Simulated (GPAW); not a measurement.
# TaTiCN (R3m) in GPAW: single point with LDA

Aim: the single point of TaTiCN with LDA.

Everything below comes from runs of GPAW 26.7.0. Logs are shortened: lines on timing, memory, paths and dates and some standing lists are left out, and cuts for length are marked. The log counts tension as positive stress, the text compression.

### Step 1. The crystal as given

The structure is trigonal, space group R3m (No. 160). Conventional cell: a = 3.093 Å, b = 3.093 Å, c = 15.254 Å, α = 90.00°, β = 90.00°, γ = 120.00°. Around Ta (site symmetry 3m) lie 3 C at 2.18 Å and 3 N at 2.23 Å. Ti (site symmetry 3m) has 3 C at 2.14 Å and 3 N at 2.23 Å as nearest neighbours. N (site symmetry 3m) is surrounded by 3 Ti at 2.23 Å and 3 Ta at 2.23 Å. C (site symmetry 3m) is surrounded by 3 Ti at 2.14 Å and 3 Ta at 2.18 Å.

The cell comes from a database or a generator and needn't be the stable form of this composition.

### Step 2. Single point, LDA

run.py

```python
from ase import Atoms
from ase.dft.bandgap import bandgap
from ase.io import write
from ase.units import GPa
from gpaw import GPAW, PW

atoms = Atoms(['Ta', 'Ti', 'N', 'C'],
              cell=[[1.5465851296, 0.8929213409, 5.0847664385],
                    [-1.5465851296, 0.8929213409, 5.0847664385],
                    [0.0, -1.7858426818, 5.0847664385]],
              scaled_positions=[[0.746941, 0.746941, 0.746941],
                                [0.254392, 0.254392, 0.254392],
                                [0.50071, 0.50071, 0.50071],
                                [0.997956, 0.997956, 0.997956]],
              pbc=True)

calc = GPAW(mode=PW(600),
            xc='LDA',
            kpts={'size': (8, 8, 8), 'gamma': True},
            occupations={'name': 'fermi-dirac', 'width': 0.05},
            nbands=33,
            maxiter=120,
            txt='gpaw.txt')
atoms.calc = calc
energy = atoms.get_potential_energy()
forces = atoms.get_forces()
stress = atoms.get_stress()
calc.write('gs.gpw')
write('result.traj', atoms)
print(f'Energy: {energy:.6f} eV')
print('Forces (eV/A):')
print(forces.round(4))
print('Stress (GPa):', (stress / GPa).round(3))
print('Fermi level:', round(calc.get_fermi_level(), 4), 'eV')
print(f'Gap: {bandgap(calc)[0]:.4f} eV, direct: {bandgap(calc, direct=True)[0]:.4f} eV')
```

Potentials or basis: the program's PAW data sets (release 1.2.1) made for this functional, pw.

Started as:

```
> OMP_NUM_THREADS=1 python run.py
```

gpaw.txt:

```text
__  _  _
 | _ |_)|_||  |
 |__||  | ||/\| - 26.7.0

Input parameters:
  mode=PW(ecut=600.0),
  kpts=MonkhorstPack(size=(8, 8, 8), gamma=True),
  maxiter=120,
  nbands=33,
  occupations=Occupations(name='fermi-dirac', width=0.05),
  xc=XC(name='LDA')

Diagonalizing LCAO Hamiltonian
Converting LCAO to pw mode

       C

       Ta

       N

       Ti

Atoms  # Å, Bohr magnetons
|   | symbol |         x |         y |         z |    initial magnetic moments |
|---|--------|-----------|-----------|-----------|-----------------------------|
| 0 |     Ta |  0.000000 | -0.000000 | 11.394062 | ( 0.0000,  0.0000,  0.0000) |
| 1 |     Ti |  0.000000 |  0.000000 |  3.880572 | ( 0.0000,  0.0000,  0.0000) |
| 2 |      N |  0.000000 | -0.000000 |  7.637980 | ( 0.0000,  0.0000,  0.0000) |
| 3 |      C | -0.000000 |  0.000000 | 15.223120 | ( 0.0000,  0.0000,  0.0000) |

Unit cell  # Å
| periodic |         x |         y |        z |  lengths |    angles |
|----------|-----------|-----------|----------|----------|-----------|
|      yes |  1.546585 |  0.892921 | 5.084766 | 5.389256 | 33.353953 |
|      yes | -1.546585 |  0.892921 | 5.084766 | 5.389256 | 33.353953 |
|      yes |  0.000000 | -1.785843 | 5.084766 | 5.389256 | 33.353953 |

Number of symmetries: 6
Symmetry operations  # r_c * U_cc + t_c -> r_c
|   | kind |            matrix            |
|---|------|------------------------------|
| 0 |  E   |  1, 0, 0,  0, 1, 0,  0, 0, 1 |
| 1 |  σ   |  1, 0, 0,  0, 0, 1,  0, 1, 0 |
| 2 |  σ   |  0, 1, 0,  1, 0, 0,  0, 0, 1 |
| 3 |  C3  |  0, 1, 0,  0, 0, 1,  1, 0, 0 |
| 4 |  C3  |  0, 0, 1,  1, 0, 0,  0, 1, 0 |
| 5 |  σ   |  0, 0, 1,  0, 1, 0,  1, 0, 0 |

BZ-sampling:
  Number of BZ points: 512
  Number of IBZ points: 65

  Monkhorst-Pack size: [8, 8, 8]
  Monkhorst-Pack shift: [0.0625, 0.0625, 0.0625]

K-points  # in reciprocal-cell coordinates
|     |                                coordinates |     weight |
|-----|--------------------------------------------|------------|
|   0 | (  0.00000000,   0.00000000,   0.00000000) | 0.00195312 |
|   1 | (  0.12500000,   0.00000000,  -0.12500000) | 0.01171875 |
|   2 | (  0.12500000,   0.00000000,   0.00000000) | 0.01171875 |
|   3 | (  0.12500000,   0.12500000,  -0.12500000) | 0.01171875 |
|   4 | (  0.12500000,   0.12500000,   0.00000000) | 0.01171875 |
|   5 | (  0.12500000,   0.12500000,   0.12500000) | 0.00390625 |
|   6 | (  0.25000000,  -0.12500000,  -0.12500000) | 0.01171875 |
|   7 | (  0.25000000,   0.00000000,  -0.25000000) | 0.01171875 |
|   8 | (  0.25000000,   0.00000000,  -0.12500000) | 0.02343750 |
|   9 | (  0.25000000,   0.00000000,   0.00000000) | 0.01171875 |
| ... |                                            |            |
|  64 | (  0.50000000,   0.50000000,   0.50000000) | 0.00195312 |

Plane wave coefficients: 1425
Cutoff: 600.0 eV

Spin-components: 1 (collinear spins)
Bands:           33
Projectors:      22
Spin-degeneracy: 2
Datatype:        complex128

Parallelization:
  kpt:    1
  domain: 1
  band:   1

Density:
  Valence electrons: 34.0
  Components: 1
  Grid points: [32 32 32]
  Charge: 0.0  # |e|

Potential:
  Grid points: [32 32 32]

species:
  Ta:
    name:    Tantalum
    Z:       73.0
    valence: 13
    core:    60
    charge:  0.0  # [|e|]
    compensation charges:
      type: gauss
      rc: 0.42  # [Å]
      lmax: 2
    cutoffs:
      filter: 2.36  # [Å]
      core: 3.45  # [Å]
    projectors
    | kind |    occ | energy [eV] | rcut [Å] |
    |------|--------|-------------|----------|
    |   5s |  2.000 |     -72.979 |    1.365 |
    |   6s |  2.000 |      -5.599 |    1.365 |
    |   5p |  6.000 |     -39.590 |    1.349 |
    |   6p |  0.000 |      -1.483 |    1.349 |
    |   5d |  3.000 |      -3.794 |    1.307 |
    |    d |        |      23.417 |    1.307 |

    Using partial waves for Ta as LCAO basis

  Ti:
    name:    Titanium
    Z:       22.0
    valence: 12
    core:    10
    charge:  0.0  # [|e|]
    compensation charges:
      type: gauss
      rc: 0.38  # [Å]
      lmax: 2
    cutoffs:
      filter: 2.23  # [Å]
      core: 1.02  # [Å]
    projectors
    | kind |    occ | energy [eV] | rcut [Å] |
    |------|--------|-------------|----------|
    |   3s |  2.000 |     -62.257 |    1.270 |
    |   4s |  2.000 |      -4.593 |    1.270 |
    |   3p |  6.000 |     -38.791 |    1.058 |
    |   4p |  0.000 |      -1.536 |    1.058 |
    |   3d |  2.000 |      -4.463 |    1.058 |
    |    d |        |      22.748 |    1.058 |

    Using partial waves for Ti as LCAO basis

  N:
    name:    Nitrogen
    Z:       7.0
    valence: 5
    core:    2
    charge:  0.0  # [|e|]
    compensation charges:
      type: gauss
      rc: 0.18  # [Å]
      lmax: 2
    cutoffs:
      filter: 1.11  # [Å]
      core: 0.96  # [Å]
    projectors
    | kind |    occ | energy [eV] | rcut [Å] |
    |------|--------|-------------|----------|
    |   2s |  2.000 |     -18.420 |    0.603 |
    |   2p |  3.000 |      -7.237 |    0.529 |
    |    s |        |       8.791 |    0.603 |
    |    p |        |      19.974 |    0.529 |
    |    d |        |       0.000 |    0.577 |

    Using partial waves for N as LCAO basis

  C:
    name:    Carbon
    Z:       6.0
    valence: 4
    core:    2
    charge:  0.0  # [|e|]
    compensation charges:
      type: gauss
      rc: 0.20  # [Å]
      lmax: 2
    cutoffs:
      filter: 1.14  # [Å]
      core: 1.14  # [Å]
    projectors
    | kind |    occ | energy [eV] | rcut [Å] |
    |------|--------|-------------|----------|
    |   2s |  2.000 |     -13.639 |    0.635 |
    |   2p |  2.000 |      -5.414 |    0.635 |
    |    s |        |      13.573 |    0.635 |
    |    p |        |      21.797 |    0.635 |
    |    d |        |       0.000 |    0.635 |

    Using partial waves for C as LCAO basis

Reference energy: -449585.945622  # eV

eigensolver:
  PPCG
  Converge bands: occupied
  niter=2

density mixing:
  MSR1-Mixer
  Pratt-step length: 0.05
  Maximum mixing coefficient: 0.75
  Old densities: 10
  SVD Regularization: 0.005
  Good broyden scale: 1.0
  Trust region scale: 1.0
  Backstep threshold: 4.0
  History deletion threshold: 6.0
  Fourier metric: weight=20.0, sigma=0.015

occupation numbers:
  Fermi-Dirac:
    width: 0.0500  # eV

poisson solver:
  ecut: 4800.0  # eV

xc functional:
  name: None

convergence criteria:
- Maximum [total energy] change in last 3 cyles: 0.0005 eV / valence electron
- Maximum integral of absolute [dens]ity change: 0.0001 electrons / valence electron
- Maximum integral of absolute [eigenst]ate change: 4e-08 eV^2 / valence electron
maximum number of iterations: 120

SCF iterations
|iter     | |      energy | eigst |  dens |
|---------|-|-------------|-------|-------|
|iter:   1| |  -46.943229 | +0.14 |       |
|iter:   2| |  -45.520278 | -2.13 | -0.86 |
|iter:   3| |  -42.517257 | -1.06 | -0.93 |
|iter:   4| |  -42.502464 | -2.81 | -1.65 |
|iter:   5| |  -42.559854 | -2.99 | -1.84 |
|iter:   6| |  -42.504464 | -3.28 | -1.80 |
|iter:   7| |  -42.504326 | -4.95 | -2.94 |
|iter:   8| |  -42.504356c| -5.65 | -3.39 |
|iter:   9| |  -42.504343c| -6.23 | -3.69 |
|iter:  10| |  -42.504346c| -7.16 | -4.04c|
|iter:  11| |  -42.504345c| -8.59c| -4.75c|

Converged in 11 steps
Energy contributions relative to reference atoms: (reference = -449585.945622)

Energy contributions:
  Kinetic:          26.661409
  Coulomb:         -29.701056
  Zero:             -0.201078
  External:          0.000000
  Xc:              -39.258289
  Entropy:          -0.010663
  Spinorbit:         0.000000
  ----------------------------
  Free energy:     -42.509677
  Extrapolated:    -42.504345

dipole moment: (-0.000000, 0.000000, 35.848640)  # |e|*Ang

Fermi level: 12.472
Eigenvalues  # (at kpt = [0.000, 0.000, 0.000])
| band index |      eig [eV] | occ [0-2] |
|------------|---------------|-----------|
|          0 |       -56.106 |     2.000 |
|        ... |               |           |
|         11 |         7.191 |     2.000 |
|         12 |         7.191 |     2.000 |
|         13 |        11.074 |     2.000 |
|         14 |        11.253 |     2.000 |
|         15 |        11.253 |     2.000 |
|         16 |        11.703 |     2.000 |
[... 8 lines left out ...]
|         25 |        19.436 |     0.000 |
|         26 |        20.296 |     0.000 |
|        ... |               |           |
|         32 |        33.196 |     0.000 |

No gap
No difference between direct/indirect transitions

Forces  # eV/Ang
|        x |        y |        z |
|----------|----------|----------|
|  0.00000 |  0.00000 |  0.04118 |  # Ta   0
|  0.00000 | -0.00000 | -0.03162 |  # Ti   1
| -0.00000 |  0.00000 | -0.17232 |  # N    2
|  0.00000 | -0.00000 |  0.16223 |  # C    3

Stress tensor  # eV/Ang^3
|        x |        y |        z |
|----------|----------|----------|
| 0.114930 | 0.000000 | 0.000000 |
| 0.000000 | 0.114930 | 0.000000 |
| 0.000000 | 0.000000 | 0.121361 |

# Writing to gs.gpw (mode='')
```

It took 1.8 min on 1 thread of Arm Neoverse V2, shared host; peak memory 0.29 GiB.

Results:

```
Free energy            : -42.5097 eV
Pressure               : -18.8 GPa
Largest force          : 0.172 eV/Å
Band gap on the k mesh : none (metal or under the smearing width)
```

Forces on the atoms (eV/Å):
```
Ta   0.000  0.000  0.041
Ti   0.000  0.000 -0.032
N    0.000  0.000 -0.172
C    0.000  0.000  0.162
```

Stress tensor (GPa, compression positive):
```
-18.41   0.00   0.00
  0.00 -18.41   0.00
  0.00   0.00 -19.44
```

Caveat: the cutoff is short for stress and forces, so pressures can be off by a GPa or more; so large a pressure means that the cell lies far from this level's equilibrium, or that cutoff or potentials fall short; the program warned that so skewed a cell can give wrong results.
